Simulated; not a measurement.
Input and command of a plane-wave DFT calculation:

```yaml
crystal:
  lattice:
    - [6.6994692723, 0.0, 0.0]
    - [0.0, 9.4744803055, 0.0]
    - [0.0, 0.0, 17.4378123533]
  atoms:
    - { symbol: Si, position: [-0.5, 0.25, 0.0286733215] }
    - { symbol: Si, position: [-0.1666666667, 0.9166666667, 0.0286733215] }
    - { symbol: Si, position: [0.1666666667, 0.5833333333, 0.0286733215] }
    - { symbol: Si, position: [-0.1666666667, 0.1666666667, 0.0286733215] }
    - { symbol: Si, position: [0.1666666667, 0.8333333333, 0.0286733215] }
    - { symbol: Si, position: [-0.5, 0.5, 0.0286733215] }
    - { symbol: Si, position: [-1.0, 0.25, 0.1395800198] }
    - { symbol: Si, position: [-0.6666666667, 0.9166666667, 0.1395800198] }
    - { symbol: Si, position: [-0.3333333333, 0.5833333333, 0.1395800198] }
    - { symbol: Si, position: [-0.6666666667, 0.1666666667, 0.1395800198] }
    - { symbol: Si, position: [-0.3333333333, 0.8333333333, 0.1395800198] }
    - { symbol: Si, position: [-1.0, 0.5, 0.1395800198] }
    - { symbol: Si, position: [-1.5, 0.25, 0.2504867181] }
    - { symbol: Si, position: [-1.1666666667, 0.9166666667, 0.2504867181] }
    - { symbol: Si, position: [-0.8333333333, 0.5833333333, 0.2504867181] }
    - { symbol: Si, position: [-1.1666666667, 0.1666666667, 0.2504867181] }
    - { symbol: Si, position: [-0.8333333333, 0.8333333333, 0.2504867181] }
    - { symbol: Si, position: [-1.5, 0.5, 0.2504867181] }
    - { symbol: Si, position: [-2.0, 0.25, 0.3613934164] }
    - { symbol: Si, position: [-1.6666666667, 0.9166666667, 0.3613934164] }
    - { symbol: Si, position: [-1.3333333333, 0.5833333333, 0.3613934164] }
    - { symbol: Si, position: [-1.6666666667, 0.1666666667, 0.3613934164] }
    - { symbol: Si, position: [-1.3333333333, 0.8333333333, 0.3613934164] }
    - { symbol: Si, position: [-2.0, 0.5, 0.3613934164] }
    - { symbol: Si, position: [-1.5, 1.0, 0.4663377732] }
    - { symbol: Si, position: [-1.5, 1.5, 0.4663377732] }
    - { symbol: Si, position: [-1.1675958429, 1.1215191315, 0.5037997902] }
    - { symbol: Si, position: [-1.1675958429, 1.6215191315, 0.5037997902] }
    - { symbol: Si, position: [-0.8323728473, 1.3784953479, 0.5038006746] }
    - { symbol: Si, position: [-0.8323728473, 1.8784953479, 0.5038006746] }
    - { symbol: V, position: [-1.4999712832, 1.2500002185, 0.5399888119] }
    - { symbol: V, position: [-1.4999712832, 1.7500002185, 0.5399888119] }
    - { symbol: Si, position: [-0.8323728473, 1.121505089, 0.5761769493] }
    - { symbol: Si, position: [-0.8323728473, 1.621505089, 0.5761769493] }
    - { symbol: Si, position: [-1.1675958429, 1.3784813054, 0.5761778336] }
    - { symbol: Si, position: [-1.1675958429, 1.8784813054, 0.5761778336] }
    - { symbol: Si, position: [-1.5, 1.5000004369, 0.6136398507] }
    - { symbol: Si, position: [-1.5, 2.0000004369, 0.6136398507] }
    - { symbol: V, position: [-0.8323948044, 1.3749847172, 0.6518451362] }
    - { symbol: V, position: [-0.8323948044, 1.8749847172, 0.6518451362] }
    - { symbol: V, position: [-1.1675985304, 1.6249847172, 0.6518451362] }
    - { symbol: V, position: [-1.1675985304, 1.1249847172, 0.6518451362] }
    - { symbol: Si, position: [-1.5, 1.2499689975, 0.6900504217] }
    - { symbol: Si, position: [-1.5, 1.7499689975, 0.6900504217] }
    - { symbol: Si, position: [-1.1675958429, 1.371488129, 0.7275124387] }
    - { symbol: Si, position: [-1.1675958429, 1.871488129, 0.7275124387] }
    - { symbol: Si, position: [-0.8323728473, 1.6284643454, 0.7275133231] }
    - { symbol: Si, position: [-0.8323728473, 2.1284643454, 0.7275133231] }
    - { symbol: V, position: [-1.4999712832, 1.4999692159, 0.7637014604] }
    - { symbol: V, position: [-1.4999712832, 1.9999692159, 0.7637014604] }
    - { symbol: Si, position: [-0.8323728473, 1.3714740865, 0.7998895978] }
    - { symbol: Si, position: [-0.8323728473, 1.8714740865, 0.7998895978] }
    - { symbol: Si, position: [-1.1675958429, 1.6284503028, 0.7998904821] }
    - { symbol: Si, position: [-1.1675958429, 2.1284503028, 0.7998904821] }
    - { symbol: Si, position: [-1.5, 1.7499694344, 0.8373524992] }
    - { symbol: Si, position: [-1.5, 2.2499694344, 0.8373524992] }
    - { symbol: V, position: [-0.8323948044, 1.6249537147, 0.8755577847] }
    - { symbol: V, position: [-0.8323948044, 2.1249537147, 0.8755577847] }
    - { symbol: V, position: [-1.1675985304, 1.8749537147, 0.8755577847] }
    - { symbol: V, position: [-1.1675985304, 1.3749537147, 0.8755577847] }
basis:
  ecutwfc: 420
kpoints:
  mp_grid: { grid: [5, 4, 2] }
hamiltonian:
  xc: pbe
scf:
  occupations: { method: gaussian, width: 0.1 }
output:
  forces: true
  stress: true
  eigenvalues: true
  populations: true
  write_density: true
  write_potential: true
  elf: true
  volumetric_format: npy
relax:
  adjacent_minimum: "off"
  f_tol: 0.02
  max_steps: 70
  cell: { fix: [a, b, gamma, alpha, beta], stress_tol: 0.15 }
```

```bash
dft run input.yaml --threads 8 --pin off --max-ram 28672MiB --backend cpu --events-out ev --progress --plain --runs-dir out
```

Processor: Intel(R) Xeon(R) 6975P-C (Granite Rapids), 8 threads, on a host shared with other jobs.

Question: How long does it run, and how much memory does it take?

Answer: About 19 min on 8 threads of Intel(R) Xeon(R) 6975P-C (Granite Rapids) (shared host), peak memory 11 GiB. It solves 234 bands at 22 k points (the mesh reduced by symmetry) with about 19697 plane waves (on the last cell), in 125 SCF iterations over 16 ionic steps.
